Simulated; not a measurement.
# NiO2 (C2/m): a series of runs

Runs on NiO2. Level: PBEsol+U. Tasks: band structure.

Program: an electronic-structure code. These are calculated values, not measurements. Logs are shortened: lines on timing, memory, paths and dates and some standing lists are left out, and cuts for length are marked.

### 1 The structure

The structure is monoclinic, space group C2/m (No. 12). The conventional cell has a = 4.875 Å, b = 2.814 Å, c = 4.802 Å, α = 90.00°, β = 109.55°, γ = 90.00°. Ni (site symmetry 2/m) has 6 O at 1.92 to 1.95 Å as nearest neighbours. O (site symmetry m) is surrounded by 3 Ni at 1.92 to 1.95 Å.

### 2 Band structure, PBEsol+U, collinear spin, ferromagnetic start

input.yaml

```yaml
crystal:
  lattice:
    - [2.4377, -1.40705, 0.0]
    - [2.4377, 1.40705, 0.0]
    - [-1.6073222799, 0.0, 4.5253057372]
  atoms:
    - { symbol: Ni, position: [0.0, 0.0, 0.0], spin: 1.0 }
    - { symbol: O, position: [0.262, 0.262, 0.769] }
    - { symbol: O, position: [0.738, 0.738, 0.231] }
hamiltonian:
  xc: pbesol
  pseudopotentials: { kind: paw }
  hubbard: { sites: [{ species: Ni, l: d, u_eff: 5.0 }] }
magnetization:
  spin_polarized: true
kpoints:
  mp_grid: { grid: [11, 11, 6] }
  band_path:
    path:
      - [[0.0, 0.0, 0.0], [0.5, 0.5, -1.0], [0.433741406, 0.433741406, -1.1266316387], [0.5, 0.5, -0.5], [0.6880736694, 0.3119263306, -0.5]]
      - [[0.3119263306, -0.3119263306, 0.5], [0.0, 0.0, 0.5], [0.566258594, 0.566258594, 0.1266316387]]
      - [[0.5, 0.5, -1.0], [0.6232691444, 0.3767308556, -1.0]]
      - [[0.3767308556, -0.3767308556, 0.0], [0.0, 0.0, 0.0], [0.5, 0.0, -0.5]]
      - [[0.5, 0.0, 0.0], [0.0, 0.0, 0.0]]
    npoints: 14
scf:
  occupations: { method: fermi_dirac, width: 0.05 }
  n_extra_bands: 7
output:
  forces: true
  stress: true
  eigenvalues: true
  fatbands: false
  write_density: true
  write_potential: true
  elf: true
  volumetric_format: npy
```

Potentials or basis: built-in PAW.

On the command line:

```sh
$ dft run input.yaml --threads 2 --pin off --max-ram 5632MiB --backend cpu --events-out ev --progress --plain --runs-dir out
```

The log of the run:

```text
Warning: RAYON_NUM_THREADS=2 ignored (pool sized by the plan → 2); use --threads N
Ni: projections on atomic orbitals take those of the free atom [Ne] 3s2 3p6 3d8 4s2, of charge +0.00 (hamiltonian.pseudopotentials.projection_atoms); the dataset's partial waves leave at most 1.6e-6 of an orbital's norm unspanned inside its sphere
O: projections on atomic orbitals take those of the free atom [He] 2s2 2p4, of charge +0.00 (hamiltonian.pseudopotentials.projection_atoms); the dataset's partial waves leave at most 1.9e-8 of an orbital's norm unspanned inside its sphere
scf.n_extra_bands = 7 over 15 filled bands (N_el = 30.0): the run solves 22 bands
Engine: dft, x86_64-unknown-linux-gnu
Pseudopotentials: kind: paw
Pseudopotential: Ni, paw, valence charge 18, recommended cutoff 420 eV (normal), Ni.paw
Pseudopotential: O, paw, valence charge 6, recommended cutoff 420 eV (normal), O.paw
Functional definition: PBEsol
  exchange = pbesol_x
  correlation = pbesol_c
Crystal: 3 atoms, lattice volume = 31.043 Å³
Basis set: ecut = 420 eV, 613 PW (Γ), exchange–correlation on 40×40×72 points (8 copies of the dense FFT grid, shifted against one another)
Bands: 22, of which v1, the nominal top of the filled ones, is band 15 counted from 1 (14 counted from 0)
Symmetry: 4 space group operations
Space group: C2/m (ITA 12), of the structure as read, at distance tolerance 3.1e-5 Å
Magnetic group: BNS 12.58 (UNI 65), of the structure as read, at distance tolerance 3.1e-5 Å
k-points: 204 of 726
Non-local potential: Ni, projectors of the file, l = 0: 3, l = 1: 2, l = 2: 3, l = 3: 1
Non-local potential: O, projectors of the file, l = 0: 2, l = 1: 2, l = 2: 1
PAW form: soft (Blöchl's): semilocal exchange-correlation on the pseudo side does not see the compensation charge
PAW frozen core: Ni, regenerated for the run's functional, and the local potential with it (the file was generated under x = pbe(κ = 0.804, μ = 0.2195149727645171), c = pbe(β = 0.06672455060314922))
PAW frozen core: O, regenerated for the run's functional, and the local potential with it (the file was generated under x = pbe(κ = 0.804, μ = 0.2195149727645171), c = pbe(β = 0.06672455060314922))
PAW one-centre angular grid: Ni, 590 points (default); XC on 64 Gauss nodes
PAW one-centre angular grid: O, 110 points (default); XC on 64 Gauss nodes
Initial density: superposition of atomic densities (chi_scale 0.1, normalization cell, long waves kept (reshape's long-wave potential 0.20 eV rms))
Starting moments: Σ|m| = 1 μB on 1 of 3 sites
Initial wavefunctions: pseudopotential atomic-orbital guess
Functional: x = pbesol(κ = 0.804, μ = 0.12345679012345678), c = pbesol(β = 0.046)
SCF iter   1: F=—  HF=-6927.343939 eV  |F-HF|=—  |Δ(HF+E_count)|=         —  Δρ=2.84e-1 (↑1.56e-1 ↓2.84e-1)  dr2=5.22e1  dr2_m=1.45e0  M=0.140 μB ∫|m|=0.166 μB  β_m=0.30  ethr=3.10e-3  ⟨swp⟩=5.6  Hψ=38655  notcnv=0  defer=11
preconditioner: auto → none  [metal: Δε(μ)=0.007 eV  Ē_g=17.800 eV  σ=0.050 eV  W_gap=0.04  n_scr=8 (ndim 8)  ℏωp=31.3 eV  f_vac=0.065  D(μ)=1.77/eV (n_scr^D=22)  sad-step TF]
SCF iter   2: F=—  HF=-6920.818790 eV  |F-HF|=—  |Δ(HF+E_count)|=    6.53e0  Δρ=9.68e-2 (↑9.68e-2 ↓5.97e-2)  dr2=1.91e0  dr2_m=4.49e-1  M=0.004 μB ∫|m|=0.490 μB  β_m=0.30  ethr=3.10e-3  ⟨swp⟩=3.6  Hψ=24616  notcnv=0  defer=408
SCF iter   3: F=—  HF=-6920.487393 eV  |F-HF|=—  |Δ(HF+E_count)|=   3.31e-1  Δρ=5.09e-2 (↑5.09e-2 ↓3.94e-2)  dr2=3.88e-1  dr2_m=2.37e-1  M=0.000 μB ∫|m|=0.475 μB  β_m=0.30  ethr=3.10e-3  ⟨swp⟩=2.9  Hψ=20463  notcnv=0  defer=636
SCF iter   4: F=—  HF=-6920.612256 eV  |F-HF|=—  |Δ(HF+E_count)|=   1.25e-1  Δρ=2.73e-2 (↑2.73e-2 ↓2.26e-2)  dr2=6.02e-2  dr2_m=1.21e-1  M=0.000 μB ∫|m|=0.467 μB  β_m=0.30  ethr=1.29e-3  ⟨swp⟩=3.0  Hψ=19967  notcnv=0  defer=674
SCF iter   5: F=—  HF=-6920.790640 eV  |F-HF|=—  |Δ(HF+E_count)|=   1.78e-1  Δρ=2.47e-2 (↑2.47e-2 ↓1.13e-2)  dr2=1.01e-1  dr2_m=6.55e-2  M=0.000 μB ∫|m|=0.457 μB  β_m=0.30  ethr=2.01e-4  ⟨swp⟩=2.1  Hψ=14684  notcnv=0  defer=690
SCF iter   6: F=—  HF=-6920.874390 eV  |F-HF|=—  |Δ(HF+E_count)|=   8.38e-2  Δρ=1.74e-2 (↑7.64e-3 ↓1.74e-2)  dr2=5.72e-2  dr2_m=3.47e-2  M=0.000 μB ∫|m|=0.447 μB  β_m=0.30  ethr=2.01e-4  ⟨swp⟩=2.8  Hψ=14933  notcnv=0  defer=713
Mixer restart at iter 6: flushing history
spin-set hold released at iteration 6 (site moments contracting): the magnetisation degrees of freedom join the quasi-Newton model from the next iteration; the mixer history was flushed
SCF iter   7: F=—  HF=-6920.932362 eV  |F-HF|=—  |Δ(HF+E_count)|=   5.80e-2  Δρ=2.57e-2 (↑2.57e-2 ↓1.28e-2)  dr2=3.34e-1  dr2_m=2.14e-2  M=0.000 μB ∫|m|=0.435 μB  β_m=0.18  ethr=1.91e-4  ⟨swp⟩=2.6  Hψ=16763  notcnv=0  defer=718  recentre
SCF iter   8: F=—  HF=-6920.905274 eV  |F-HF|=—  |Δ(HF+E_count)|=   2.71e-2  Δρ=1.43e-2 (↑5.64e-3 ↓1.43e-2)  dr2=4.12e-2  dr2_m=2.12e-2  M=0.000 μB ∫|m|=0.438 μB  β_m=0.04  ethr=1.91e-4  ⟨swp⟩=2.7  Hψ=14729  notcnv=0  defer=721
SCF iter   9: F=—  HF=-6920.914755 eV  |F-HF|=—  |Δ(HF+E_count)|=   9.48e-3  Δρ=7.98e-3 (↑6.83e-3 ↓7.98e-3)  dr2=8.26e-4  dr2_m=1.52e-2  M=0.000 μB ∫|m|=0.432 μB  β_m=0.17  ethr=1.37e-4  ⟨swp⟩=2.0  Hψ=12480  notcnv=0  defer=687
SCF iter  10: F=—  HF=-6920.940021 eV  |F-HF|=—  |Δ(HF+E_count)|=   2.53e-2  Δρ=4.04e-3 (↑3.40e-3 ↓4.04e-3)  dr2=1.41e-4  dr2_m=3.77e-3  M=0.000 μB ∫|m|=0.416 μB  β_m=0.66  ethr=2.75e-6  ⟨swp⟩=2.0  Hψ=13545  notcnv=0  defer=687
SCF iter  11: F=—  HF=-6920.945182 eV  |F-HF|=—  |Δ(HF+E_count)|=   5.16e-3  Δρ=1.45e-3 (↑1.45e-3 ↓1.27e-3)  dr2=4.97e-5  dr2_m=5.06e-4  M=0.000 μB ∫|m|=0.386 μB  β_m=0.83  ethr=4.69e-7  ⟨swp⟩=2.5  Hψ=16036  notcnv=0  defer=685
SCF iter  12: F=—  HF=-6920.945681 eV  |F-HF|=—  |Δ(HF+E_count)|=   4.98e-4  Δρ=2.00e-3 (↑6.43e-4 ↓2.00e-3)  dr2=4.89e-4  dr2_m=4.57e-4  M=0.000 μB ∫|m|=0.364 μB  β_m=0.91  ethr=1.66e-7  ⟨swp⟩=2.0  Hψ=14904  notcnv=0  defer=678
SCF iter  13: F=—  HF=-6920.947239 eV  |F-HF|=—  |Δ(HF+E_count)|=   1.56e-3  Δρ=2.80e-3 (↑9.02e-4 ↓2.80e-3)  dr2=3.56e-3  dr2_m=2.63e-4  M=0.000 μB ∫|m|=0.282 μB  β_m=0.16  ethr=1.66e-7  ⟨swp⟩=2.6  Hψ=16285  notcnv=0  defer=678  recentre
SCF iter  14: F=—  HF=-6920.946573 eV  |F-HF|=—  |Δ(HF+E_count)|=   6.66e-4  Δρ=2.11e-3 (↑7.96e-4 ↓2.11e-3)  dr2=7.57e-4  dr2_m=4.05e-4  M=0.000 μB ∫|m|=0.315 μB  β_m=0.36  ethr=1.66e-7  ⟨swp⟩=3.0  Hψ=17764  notcnv=0  defer=650
SCF iter  15: F=—  HF=-6920.947994 eV  |F-HF|=—  |Δ(HF+E_count)|=   1.42e-3  Δρ=8.45e-4 (↑8.45e-4 ↓3.11e-4)  dr2=1.19e-4  dr2_m=7.94e-5  M=0.000 μB ∫|m|=0.175 μB  β_m=0.79  ethr=1.66e-7  ⟨swp⟩=3.0  Hψ=18261  notcnv=0  defer=633
SCF iter  16: F=—  HF=-6920.948600 eV  |F-HF|=—  |Δ(HF+E_count)|=   6.05e-4  Δρ=2.69e-4 (↑2.69e-4 ↓2.25e-4)  dr2=2.85e-6  dr2_m=1.62e-5  M=0.000 μB ∫|m|=0.053 μB  β_m=0.89  ethr=1.66e-7  ⟨swp⟩=2.7  Hψ=17868  notcnv=0  defer=636
SCF iter  17: F=—  HF=-6920.948681 eV  |F-HF|=—  |Δ(HF+E_count)|=   8.15e-5  Δρ=1.36e-4 (↑1.27e-4 ↓1.36e-4)  dr2=5.71e-6  dr2_m=3.68e-6  M=0.000 μB ∫|m|=0.005 μB  β_m=0.95  ethr=9.51e-9  ⟨swp⟩=3.0  Hψ=18196  notcnv=0  defer=634
SCF iter  18: F=—  HF=-6920.948692 eV  |F-HF|=—  |Δ(HF+E_count)|=   1.07e-5  Δρ=5.68e-5 (↑5.68e-5 ↓5.65e-5)  dr2=1.55e-6  dr2_m=6.87e-7  M=0.000 μB ∫|m|=0.005 μB  β_m=0.96  ethr=9.51e-9  ⟨swp⟩=2.0  Hψ=13430  notcnv=0  defer=630
SCF iter  19: F=—  HF=-6920.948694 eV  |F-HF|=—  |Δ(HF+E_count)|=   1.87e-6  Δρ=6.05e-5 (↑6.05e-5 ↓5.69e-5)  dr2=2.87e-6  dr2_m=7.19e-8  M=0.000 μB ∫|m|=0.001 μB  β_m=0.98  ethr=5.16e-9  ⟨swp⟩=2.4  Hψ=14282  notcnv=0  defer=630
SCF iter  20: F=—  HF=-6920.948694 eV  |F-HF|=—  |Δ(HF+E_count)|=   1.48e-7  Δρ=2.17e-5 (↑1.47e-5 ↓2.17e-5)  dr2=3.30e-7  dr2_m=1.06e-8  M=0.000 μB ∫|m|=0.001 μB  β_m=0.99  ethr=5.16e-9  ⟨swp⟩=1.8  Hψ=10781  notcnv=0  defer=630
SCF iter  21: F=—  HF=-6920.948694 eV  |F-HF|=—  |Δ(HF+E_count)|=   5.27e-8  Δρ=1.80e-5 (↑1.80e-5 ↓1.65e-5)  dr2=3.15e-7  dr2_m=1.61e-9  M=0.000 μB ∫|m|=0.000 μB  β_m=0.77  ethr=1.10e-9  ⟨swp⟩=1.6  Hψ=10269  notcnv=0  defer=630
iter 22 did not close the SCF: its close was put off for a magnetic moment that had not settled (scf_convergence_deferred on its scf_iter line)
SCF iter  22: F=-6920.948694 eV  HF=-6920.948694 eV  |F-HF|=3.85e-8  |Δ(HF+E_count)|=   2.81e-8  Δρ=7.24e-6 (↑7.24e-6 ↓6.14e-6)  dr2=4.41e-8  dr2_m=1.03e-9  M=0.000 μB ∫|m|=0.000 μB  β_m=0.88  ethr=3.33e-10  ⟨swp⟩=12.3  Hψ=57992  notcnv=0
iter 23 did not close the SCF: its close was put off for a magnetic moment that had not settled (scf_convergence_deferred on its scf_iter line)
SCF iter  23: F=-6920.948694 eV  HF=-6920.948694 eV  |F-HF|=2.88e-9  |Δ(HF+E_count)|=   1.27e-9  Δρ=1.92e-6 (↑1.92e-6 ↓1.91e-6)  dr2=3.34e-9  dr2_m=1.15e-10  M=0.000 μB ∫|m|=0.000 μB  β_m=0.84  ethr=1.47e-10  ⟨swp⟩=5.8  Hψ=44217  notcnv=0
SCF iter  24: F=-6920.948694 eV  HF=-6920.948694 eV  |F-HF|=1.66e-10  |Δ(HF+E_count)|=  4.27e-11  Δρ=4.73e-7 (↑4.73e-7 ↓4.67e-7)  dr2=1.84e-10  dr2_m=9.15e-12  M=0.000 μB ∫|m|=0.000 μB  ethr=1.11e-11  ⟨swp⟩=5.1  Hψ=40849  notcnv=0
SCF 1 converged in 24 iterations: F = -6920.948694 eV  dr2 = 1.84e-10
WARN: the starting moments were not kept: the SCF closed with an absolute magnetisation of 1.3e-5 μB, where they sum to 1 μB in size (1 site). That is at most 0.1 of that sum. Measured as dr2_m measures the in/out step, that magnetisation stands 1.6e-10 eV from none, at or under the dr2_threshold of 1.0e-7 eV: it is no larger than a step whose dr2_m would equal this threshold. The system may hold no moment; this SCF shows only that its start led to no more than that. To try another start: raise the starting moments (crystal.atoms[].spin, magnetization.per_species, magnetization.initial_magnetization, or on a non-collinear deck that types none of these the spinor_matrix: blocks that start its atoms; where the total moment is fixed, keep their sum and leave initial_magnetization as it is; typed ones take the place of any that the run laid by itself, positive ones on a crystal's lanthanoids without a Hubbard term where scf.initial_density.shell_occupations: [] is typed) or, if the notice of its spin-set hold's release reads "site moments contracting" or "site moments show no strong build", lengthen the hold (scf.mixing.spin_hold: { on: { confirm: 4 } }). Each may lead to a state that holds a moment. A second SCF, from the converged charge density, with the starting moments and any scf.initial_density.shell_occupations laid on it anew, would have followed, and was not run: the deck does not ask for one (magnetization.retry_lost_moments is false, the default). To let it run, set magnetization.retry_lost_moments: true and run the deck again, where that key's refused combinations let it; where memory then withholds it, that run's warning says so.
NSCF: frozen V_eff on 145 k-points
SCF converged after 24 iterations
Magnetization: 0.0000 μB (15.0000 up, 15.0000 down)
Absolute magnetization: 0.0000 μB (∫|ρ↑−ρ↓|, with the PAW one-centre terms)
Spin contamination: 0.0000 ħ² per cell (⟨S²⟩ above its minimum at these occupations)
Per-site moments (μB) at R_I (Å): [(6.194343264319157e-6, 0.79293863372698), (-3.1573547348301033e-6, 0.79293863372698), (-3.1573547348388366e-6, 0.79293863372698)]
Free energy (F): -6920.948694 eV
Harris-Foulkes:  -6920.948694 eV  (|F-HF|=1.66e-10)
Internal energy: -6920.948693 eV  (E = F + TS)
E sigma→0 (E₀):  -6920.948693 eV
Entropy (-TS):   -0.000001 eV (-0.000 meV/atom)
Fermi energy:    7.376446 eV
--- Per-component energies (eV) ---
  E_band       = -505.809609
  E_kinetic    = 618.560986
  E_local      = -5706.975170  (includes V_loc(G=0)·N_el)
  E_nonlocal   = 726.061654
  E_hartree    = 2370.774839
  E_xc         = -227.009082
  E_vxc        = -292.059729  (∫ρ·V_xc dr)
  E_hubbard    = 2.545347  (on-site DFT+U / exact-exchange correction)
  E_vhub       = -15.486981  (the Hubbard potential's part of the band-sum identity)
  E_paw        = -1889.610098  (= ΣΔE_a)
  E_vpaw       = -577.466107  (= ΣTr[D̂ρ^β])
  E_aug_tail   = 0.004982  (compensation charges beyond the density's cutoff)
  E_ewald      = -2815.570016
  E_core_change = 0.267865  (= ΣΔE_core)
  E_smearing   = -0.000001  (= −TS)
  E_closure    = 0.000000  (closes the sum)
  Σ components = -6920.948694   (vs F -6920.948694, Δ=0.00e0)
--- Forces (eV/Å), atoms counted from 1 ---
  atom   1  Ni     0.00000000     0.00000000     0.00000000
  atom   2  O     -0.24385127     0.00000000     1.94817750
  atom   3  O      0.24385127    -0.00000000    -1.94817750
  max |Σ_I F_I| component: 0.00e0 eV/Å
--- Stress (GPa, compression-positive) ---
      -16.282553      -0.000000       2.574715
       -0.000000     -14.516904      -0.000000
        2.574714      -0.000000     -19.073087
  P = ⅓ Tr σ = -16.6242 GPa (-166.242 kbar)
--- Band table (eV; the first three rows and the last of 408) ---
  k-point 0 ↑: bands = ["-96.1317", "-56.6858", "-56.6547", "-56.5316", "-11.7151", "-9.7056", "0.6341", "1.9989", "2.0022", "3.6033", "3.7246", "5.3480", "6.3993", "6.4669", "6.7985", "8.9992", "9.1387", "14.4472", "18.0229", "22.5765", "26.6200", "26.7884"]
  k-point 1 ↑: bands = ["-96.1317", "-56.6858", "-56.6547", "-56.5316", "-11.6647", "-9.7878", "0.7980", "2.0010", "2.0057", "3.6085", "3.7296", "5.3053", "6.3713", "6.4455", "6.5636", "9.0111", "9.1565", "14.7920", "17.9514", "22.5791", "26.7260", "26.9120"]
  k-point 2 ↑: bands = ["-96.1318", "-56.6858", "-56.6547", "-56.5316", "-11.5502", "-9.9642", "1.1619", "2.0053", "2.0129", "3.6192", "3.7399", "5.1701", "6.1290", "6.3160", "6.4042", "9.0341", "9.1911", "15.5957", "17.6535", "22.6445", "26.9560", "27.1892"]
  k-point 203 ↓: bands = ["-96.1276", "-56.6992", "-56.6989", "-56.5250", "-10.0113", "-9.8604", "0.6100", "2.2068", "2.4217", "3.2946", "3.8692", "4.2939", "4.5775", "5.3217", "5.4894", "8.4216", "8.8656", "19.6352", "20.0553", "21.9222", "23.5745", "23.6370"]
Occupation matrices written to <dir>
```

Wall time 59 s (2 threads of AMD EPYC (Zen 3), shared host); peak memory 0.56 GiB.

Results:

* Free energy: -6920.9487 eV
* Pressure: -16.6 GPa
* Largest force: 1.963 eV/Å
* Band gap on the k mesh: 1.02 eV, indirect (least direct gap 1.36 eV)
* Band gap along the path: 1.04 eV, indirect (least direct gap 1.34 eV)
* Net moment: 0.00 μB per cell
* Absolute moment: 0.00 μB per cell

Forces on the atoms (eV/Å):
```
Ni   0.000  0.000  0.000
O   -0.244  0.000  1.948
O    0.244  0.000 -1.948
```

Stress tensor (GPa, compression positive):
```
-16.28   0.00   2.57
  0.00 -14.52   0.00
  2.57   0.00 -19.07
```

Levels at the corners of the path, in eV from the valence-band top:
Spin up:
```
point  band 13  band 14  band 15  band 16  band 17  band 18
    Γ    -0.42    -0.35    -0.02     2.18     2.32     7.63
    Y    -1.92    -1.88    -1.24     2.03     2.34    11.55
    F    -1.85    -1.64    -1.35     1.94     2.27    11.55
    L    -1.69    -1.68    -1.53     1.57     2.17    12.56
    I    -2.39    -1.47    -1.18     1.71     1.72    13.86
   I1    -2.39    -1.47    -1.18     1.71     1.72    13.86
    Z    -0.88    -0.53    -0.44     2.22     2.39     9.36
   F1    -1.85    -1.64    -1.35     1.94     2.27    11.55
    Y    -1.92    -1.88    -1.24     2.03     2.34    11.55
   X1    -2.43    -1.27    -1.21     1.73     1.77    13.41
    X    -2.43    -1.27    -1.21     1.73     1.77    13.41
    Γ    -0.42    -0.35    -0.02     2.18     2.32     7.63
    N    -1.96    -1.86    -1.28     2.07     2.23    11.61
    M    -1.74    -1.69    -1.65     1.65     2.07    12.53
    Γ    -0.42    -0.35    -0.02     2.18     2.32     7.63
```
Spin down:
```tsv
point	band 13	band 14	band 15	band 16	band 17	band 18
Γ	-0.42	-0.35	-0.02	2.18	2.32	7.63
Y	-1.92	-1.88	-1.24	2.03	2.34	11.55
F	-1.85	-1.64	-1.35	1.94	2.27	11.55
L	-1.69	-1.68	-1.53	1.57	2.17	12.56
I	-2.39	-1.47	-1.18	1.71	1.72	13.86
I1	-2.39	-1.47	-1.18	1.71	1.72	13.86
Z	-0.88	-0.53	-0.44	2.22	2.39	9.36
F1	-1.85	-1.64	-1.35	1.94	2.27	11.55
Y	-1.92	-1.88	-1.24	2.03	2.34	11.55
X1	-2.43	-1.27	-1.21	1.73	1.77	13.41
X	-2.43	-1.27	-1.21	1.73	1.77	13.41
Γ	-0.42	-0.35	-0.02	2.18	2.32	7.63
N	-1.96	-1.86	-1.28	2.07	2.23	11.61
M	-1.74	-1.69	-1.65	1.65	2.07	12.53
Γ	-0.42	-0.35	-0.02	2.18	2.32	7.63
```

Eigenvalues of the final occupation matrices:
```
  site  spin  trace               eigenvalues
site 1     1   4.12  0.56 0.57 0.99 0.99 0.99
site 1     2   4.12  0.56 0.57 0.99 0.99 0.99
```

Caveat: the magnetic or orbital state may not be the lowest; the pressure holds a Pulay correction of +0.9 GPa for the finite cutoff; the PAW data sets come from PBE, with cores solved anew for the run's functional, which leaves a small shift of forces and pressure; forces of over 1 eV/Å show positions far from the minimum, so gaps and moduli don't describe the material at rest; the starting moments weren't kept. The state reached can hang on the start; a lower one may exist.

(Part 1 of 2 ends here.)
